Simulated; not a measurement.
# SnTe (Pm-3m): further runs

The runs below take SnTe through single point, equation of state, with PBEsol.

Everything below comes from runs of the program. Logs are shortened: lines on timing, memory, paths and dates and some standing lists are left out, and cuts for length are marked.

### 1 The structure

It takes space group Pm-3m (No. 221, cubic). The conventional cell has a = 3.905 Å, b = 3.905 Å, c = 3.905 Å, α = 90.00°, β = 90.00°, γ = 90.00°. Te (site symmetry m-3m) has 8 Sn at 3.38 Å as nearest neighbours. Sn (site symmetry m-3m) is surrounded by 8 Te at 3.38 Å.

Measurements of this composition are mostly on another form, of space group No. 225.

### 2 Single point, PBEsol, 27.98 Å³/atom (volume scaled by 0.94)

input.yaml

```yaml
crystal:
  lattice:
    - [3.8249898787, 0.0, 0.0]
    - [0.0, 3.8249898787, 0.0]
    - [0.0, 0.0, 3.8249898787]
  atoms:
    - { symbol: Te, position: [0.5, 0.5, 0.5] }
    - { symbol: Sn, position: [0.0, 0.0, 0.0] }
kpoints:
  mp_grid: { grid: [7, 7, 7] }
scf:
  occupations: { method: fermi_dirac, width: 0.05 }
hamiltonian:
  xc: pbesol
  pseudopotentials: { kind: all_electron, lapw: { basis_error: 0.001 } }
output:
  forces: true
  stress: true
  eigenvalues: true
```

Potentials or basis: all-electron LAPW, scalar-relativistic.

On the command line:

```
> dft run input.yaml --threads 1 --pin off --max-ram 3072MiB --backend cpu --events-out ev --progress --plain --runs-dir out
```

Log:

```text
Warning: RAYON_NUM_THREADS=1 ignored (pool sized by the plan → 1); use --threads N
LAPW: plane waves up to 6.507 Å⁻¹, error target 1.0e-3 eV per atom; small_component_spin mean_spin; Sn in spheres of 1.677 Å, 22 of its electrons in bands, Dirac shells []; Te in spheres of 1.635 Å, 24 of its electrons in bands, Dirac shells [] (how accurate: hamiltonian.pseudopotentials.lapw.basis_error, Limitations)
Engine: dft, x86_64-unknown-linux-gnu
Pseudopotentials: kind: all_electron
Pseudopotential: Te, LAPW, valence charge 24, lapw/all_electron/scalar/gaussian/Te, Koelling and Harmon's equation, gaussian nucleus
Pseudopotential: Sn, LAPW, valence charge 22, lapw/all_electron/scalar/gaussian/Sn, Koelling and Harmon's equation, gaussian nucleus
Functional definition: PBEsol
  exchange = pbesol_x
  correlation = pbesol_c
Crystal: 2 atoms, lattice volume = 55.962 Å³
Basis set: ecut = 161.2997867561244 eV, 251 PW (Γ), exchange–correlation at level 2
Bands: 28, of which v1, the nominal top of the filled ones, is band 23 counted from 1 (22 counted from 0)
Symmetry: 48 space group operations
Space group: Pm-3m (ITA 221), of the structure as read, at distance tolerance 3.8e-5 Å
k-points: 20 of 343
Non-local potential: Te, projectors of the file, none
Non-local potential: Sn, projectors of the file, none
Initial density: superposition of atomic densities (chi_scale 0.1, normalization cell, long waves kept (reshape's long-wave potential 0.00 eV rms))
Initial wavefunctions: plane waves of lowest kinetic energy (no species holds an atomic orbital)
Functional: x = pbesol(κ = 0.804, μ = 0.12345679012345678), c = pbesol(β = 0.046)
iter 1 solved again at ethr=2.71e-4 eV; its pass at ethr=1.00e-1 eV (dr2=1.25e-1 eV) is discarded
SCF iter   1: F=—  HF=-352821.198553 eV  |F-HF|=—  |Δ(HF+E_count)|=         —  Δρ=9.81e-3  dr2=1.25e-1  ethr=2.71e-4  ⟨swp⟩=2.9  Hψ=3615  notcnv=0
preconditioner: auto → Kerker (q_TF=auto, 2.641 Å⁻¹)  [metal: Δε(μ)=0.074 eV  Ē_g=17.645 eV  σ=0.050 eV  W_gap=0.32  n_scr=18 (ndim 8)  ℏωp=22.2 eV  f_vac=0.000  D(μ)=2.15/eV (n_scr^D=18)]
SCF iter   2: F=—  HF=-352821.156177 eV  |F-HF|=—  |Δ(HF+E_count)|=   4.24e-2  Δρ=5.15e-3  dr2=3.18e-2  ethr=2.71e-4  ⟨swp⟩=2.0  Hψ=1733  notcnv=0
SCF iter   3: F=—  HF=-352821.151416 eV  |F-HF|=—  |Δ(HF+E_count)|=   4.76e-3  Δρ=3.13e-3  dr2=1.37e-2  ethr=6.91e-5  ⟨swp⟩=2.0  Hψ=1665  notcnv=0
iter 4 solved again at ethr=2.70e-6 eV; its pass at ethr=2.98e-5 eV (dr2=1.24e-3 eV) is discarded
SCF iter   4: F=—  HF=-352821.149898 eV  |F-HF|=—  |Δ(HF+E_count)|=   1.52e-3  Δρ=9.54e-4  dr2=1.24e-3  ethr=2.70e-6  ⟨swp⟩=2.0  Hψ=2811  notcnv=0
SCF iter   5: F=—  HF=-352821.149988 eV  |F-HF|=—  |Δ(HF+E_count)|=   8.96e-5  Δρ=3.61e-4  dr2=1.77e-4  ethr=2.70e-6  ⟨swp⟩=2.0  Hψ=1665  notcnv=0
SCF iter   6: F=—  HF=-352821.149896 eV  |F-HF|=—  |Δ(HF+E_count)|=   9.21e-5  Δρ=2.02e-4  dr2=2.74e-5  ethr=3.85e-7  ⟨swp⟩=2.0  Hψ=1665  notcnv=0
SCF iter   7: F=—  HF=-352821.149891 eV  |F-HF|=—  |Δ(HF+E_count)|=   4.72e-6  Δρ=9.76e-5  dr2=7.14e-6  ethr=5.96e-8  ⟨swp⟩=2.0  Hψ=1665  notcnv=0
SCF iter   8: F=—  HF=-352821.149892 eV  |F-HF|=—  |Δ(HF+E_count)|=   4.68e-7  Δρ=2.23e-5  dr2=3.23e-7  ethr=1.55e-8  ⟨swp⟩=2.0  Hψ=1665  notcnv=0
SCF iter   9: F=-352821.149892 eV  HF=-352821.149892 eV  |F-HF|=2.27e-9  |Δ(HF+E_count)|=   1.06e-7  Δρ=6.65e-6  dr2=3.08e-8  ethr=7.03e-10  ⟨swp⟩=2.1  Hψ=1670  notcnv=0
SCF 1 converged in 9 iterations: F = -352821.149892 eV  dr2 = 3.08e-8
SCF converged after 9 iterations
Free energy (F): -352821.149892 eV
Harris-Foulkes:  -352821.149892 eV  (|F-HF|=2.27e-9)
Internal energy: -352821.137182 eV  (E = F + TS)
E sigma→0 (E₀):  -352821.143537 eV
Entropy (-TS):   -0.012710 eV (-6.355 meV/atom)
Fermi energy:    13.300522 eV
--- Per-component energies (eV) ---
  E_band       = -1760.831609
  E_kinetic    = 371846.932392
  E_xc         = -9133.701333
  E_electrostatic = -715534.368241  (all electrons and nuclei)
  E_smearing   = -0.012710  (= −TS)
  E_closure    = 0.000000  (closes the sum)
  E_atoms      = -352813.230818  (free atoms, spherical and without spin; not in F)
  Σ components = -352821.149892   (vs F -352821.149892, Δ=0.00e0)
  Basis errors (estimates in eV, not in F): energy 2.6e-4 per atom: plane waves 2.5e-4 (1.3e-4 summed), levels above the bands 4.6e-70, relativity 9.5e-9, radial functions 7.2e-6, core shells 9.3e-11; eigenvalues (radial functions only) 9.4e-6; not estimated: angular momenta, meshes, grids; target (lapw.basis_error) 1.0e-3; muffin-tin radii Sn 1.677 Å, Te 1.635 Å
--- Forces (eV/Å), atoms counted from 1 ---
  atom   1  Te     0.00000000    -0.00000000     0.00000000
  atom   2  Sn     0.00000000    -0.00000000    -0.00000000
  max |Σ_I F_I| component: 3.41e-31 eV/Å
--- Stress (GPa, compression-positive) ---
       -1.609118       0.000000       0.000000
        0.000000      -1.609118       0.000000
        0.000000       0.000000      -1.609118
  P = ⅓ Tr σ = -1.6091 GPa (-16.091 kbar)
--- Band table (eV; the first three rows and the last of 20) ---
  k-point 0: bands = ["-145.8282", "-115.9306", "-95.9311", "-95.9311", "-95.9311", "-71.7631", "-71.7631", "-71.7631", "-23.3725", "-23.3725", "-23.3659", "-23.3659", "-23.3659", "-8.0959", "-8.0959", "-8.0511", "-8.0511", "-8.0511", "0.5549", "8.2142", "11.4571", "11.4571", "11.4571", "16.7787", "16.7787", "19.1140", "19.1140", "19.1140"]
  k-point 1: bands = ["-145.8282", "-115.9306", "-95.9311", "-95.9311", "-95.9311", "-71.7631", "-71.7631", "-71.7631", "-23.3724", "-23.3711", "-23.3662", "-23.3662", "-23.3659", "-8.0956", "-8.0881", "-8.0538", "-8.0538", "-8.0509", "0.7262", "7.5687", "11.5146", "11.6554", "11.6554", "16.9575", "17.5468", "18.4708", "18.4708", "18.5239"]
  k-point 2: bands = ["-145.8282", "-115.9306", "-95.9311", "-95.9311", "-95.9311", "-71.7632", "-71.7631", "-71.7631", "-23.3724", "-23.3681", "-23.3669", "-23.3669", "-23.3658", "-8.0948", "-8.0705", "-8.0599", "-8.0599", "-8.0506", "1.2001", "6.2059", "11.9766", "12.2108", "12.2108", "16.0499", "17.0700", "17.0700", "17.4901", "20.9241"]
  k-point 19: bands = ["-145.8282", "-115.9306", "-95.9311", "-95.9311", "-95.9311", "-71.7632", "-71.7632", "-71.7632", "-23.3692", "-23.3692", "-23.3692", "-23.3620", "-23.3620", "-8.0797", "-8.0792", "-8.0792", "-8.0330", "-8.0330", "3.2609", "7.8451", "9.9194", "10.0524", "10.0524", "12.3037", "12.3037", "13.2119", "26.0130", "26.7598"]
```

It took 3.6 s on 1 thread of Intel Xeon 6975P-C (Granite Rapids), shared host; peak memory 0.3 GiB.

What came out:

```
Free energy            : -352821.1499 eV
Pressure               : -1.6 GPa
Band gap on the k mesh : none (metal or under the smearing width)
```

### 3 Single point, PBEsol, 28.58 Å³/atom (volume scaled by 0.96)

Changes to input.yaml since step 2:

```diff
@@ -2,5 +2,5 @@
   lattice:
-    - [3.8249898787, 0.0, 0.0]
-    - [0.0, 3.8249898787, 0.0]
-    - [0.0, 0.0, 3.8249898787]
+    - [3.8519273147, 0.0, 0.0]
+    - [0.0, 3.8519273147, 0.0]
+    - [0.0, 0.0, 3.8519273147]
   atoms:
```

Potentials or basis: all-electron LAPW, scalar-relativistic.

On the command line:

```
> dft run input.yaml --threads 1 --pin off --max-ram 3072MiB --backend cpu --events-out ev --progress --plain --runs-dir out
```

Wall time 3.2 s (1 thread of Intel Xeon 6975P-C (Granite Rapids), shared host); peak memory 0.3 GiB.

Results (log left out):

- Free energy: -352821.1346 eV
- Pressure: -2.5 GPa
- Band gap on the k mesh: none (metal or under the smearing width)

### 4 Single point, PBEsol, 29.17 Å³/atom (volume scaled by 0.98)

Changes to input.yaml since step 3:

```diff
@@ -2,5 +2,5 @@
   lattice:
-    - [3.8519273147, 0.0, 0.0]
-    - [0.0, 3.8519273147, 0.0]
-    - [0.0, 0.0, 3.8519273147]
+    - [3.8784931701, 0.0, 0.0]
+    - [0.0, 3.8784931701, 0.0]
+    - [0.0, 0.0, 3.8784931701]
   atoms:
```

On the command line:

```
> dft run input.yaml --threads 1 --pin off --max-ram 3072MiB --backend cpu --events-out ev --progress --plain --runs-dir out
```

It took 3.1 s on 1 thread of Intel Xeon 6975P-C (Granite Rapids), shared host; peak memory 0.3 GiB.

It converged, with:

- Free energy: -352821.1135 eV
- Pressure: -3.2 GPa
- Band gap on the k mesh: none (metal or under the smearing width)

### 5 Single point, PBEsol, 29.77 Å³/atom

Changes to input.yaml since step 4:

```diff
@@ -2,5 +2,5 @@
   lattice:
-    - [3.8784931701, 0.0, 0.0]
-    - [0.0, 3.8784931701, 0.0]
-    - [0.0, 0.0, 3.8784931701]
+    - [3.9047, 0.0, 0.0]
+    - [0.0, 3.9047, 0.0]
+    - [0.0, 0.0, 3.9047]
   atoms:
```

On the command line:

```
> dft run input.yaml --threads 1 --pin off --max-ram 3072MiB --backend cpu --events-out ev --progress --plain --runs-dir out
```

Run time: 3 s. Hardware: 1 thread of Intel Xeon 6975P-C (Granite Rapids), shared host; peak memory 0.31 GiB.

It converged, with:

```
Free energy            : -352821.0875 eV
Pressure               : -3.8 GPa
Band gap on the k mesh : none (metal or under the smearing width)
```

### 6 Single point, PBEsol, 30.36 Å³/atom (volume scaled by 1.02)

Changes to input.yaml since step 5:

```diff
@@ -2,5 +2,5 @@
   lattice:
-    - [3.9047, 0.0, 0.0]
-    - [0.0, 3.9047, 0.0]
-    - [0.0, 0.0, 3.9047]
+    - [3.930559694, 0.0, 0.0]
+    - [0.0, 3.930559694, 0.0]
+    - [0.0, 0.0, 3.930559694]
   atoms:
```

Potentials or basis: all-electron LAPW, scalar-relativistic.

On the command line:

```
> dft run input.yaml --threads 1 --pin off --max-ram 3072MiB --backend cpu --events-out ev --progress --plain --runs-dir out
```

Wall time 3.1 s (1 thread of Intel Xeon 6975P-C (Granite Rapids), shared host); peak memory 0.29 GiB.

The run converged. Its results:

* Free energy: -352821.0574 eV
* Pressure: -4.3 GPa
* Band gap on the k mesh: none (metal or under the smearing width)

### 7 Single point, PBEsol, 30.96 Å³/atom (volume scaled by 1.04)

Changes to input.yaml since step 6:

```diff
@@ -2,5 +2,5 @@
   lattice:
-    - [3.930559694, 0.0, 0.0]
-    - [0.0, 3.930559694, 0.0]
-    - [0.0, 0.0, 3.930559694]
+    - [3.9560835241, 0.0, 0.0]
+    - [0.0, 3.9560835241, 0.0]
+    - [0.0, 0.0, 3.9560835241]
   atoms:
```

On the command line:

```
> dft run input.yaml --threads 1 --pin off --max-ram 3072MiB --backend cpu --events-out ev --progress --plain --runs-dir out
```

It took 4.2 s on 1 thread of Intel Xeon 6975P-C (Granite Rapids), shared host; peak memory 0.3 GiB.

Results (log left out):

```
Free energy            : -352821.0238 eV
Pressure               : -4.7 GPa
Band gap on the k mesh : none (metal or under the smearing width)
```

### 8 Single point, PBEsol, 31.55 Å³/atom (volume scaled by 1.06)

Changes to input.yaml since step 7:

```diff
@@ -2,5 +2,5 @@
   lattice:
-    - [3.9560835241, 0.0, 0.0]
-    - [0.0, 3.9560835241, 0.0]
-    - [0.0, 0.0, 3.9560835241]
+    - [3.9812821877, 0.0, 0.0]
+    - [0.0, 3.9812821877, 0.0]
+    - [0.0, 0.0, 3.9812821877]
   atoms:
```

On the command line:

```
> dft run input.yaml --threads 1 --pin off --max-ram 3072MiB --backend cpu --events-out ev --progress --plain --runs-dir out
```

Wall time 3.6 s (1 thread of Intel Xeon 6975P-C (Granite Rapids), shared host); peak memory 0.3 GiB.

Results (log left out):

```
Free energy            : -352820.9872 eV
Pressure               : -5.1 GPa
Band gap on the k mesh : none (metal or under the smearing width)
```

### 9 Equation of state, PBEsol

Potentials or basis: all-electron LAPW, scalar-relativistic.

This step only gathers the single runs of the series.

What came out:

* Equilibrium volume: 27.05 Å³/atom (rough: see the caveat)
* Bulk modulus: 53 GPa (rough)

Energy against volume, from the lowest point:
| volume (Å³/atom) | energy (meV/atom) |
| --- | --- |
| 27.981 | 0.00 |
| 28.576 | 7.63 |
| 29.172 | 18.19 |
| 29.767 | 31.18 |
| 30.362 | 46.25 |
| 30.958 | 63.07 |
| 31.553 | 81.34 |

Caveat: the minimum lies near or beyond the end of the volumes run. The run has no spin-orbit coupling, so splittings on Te are missing.
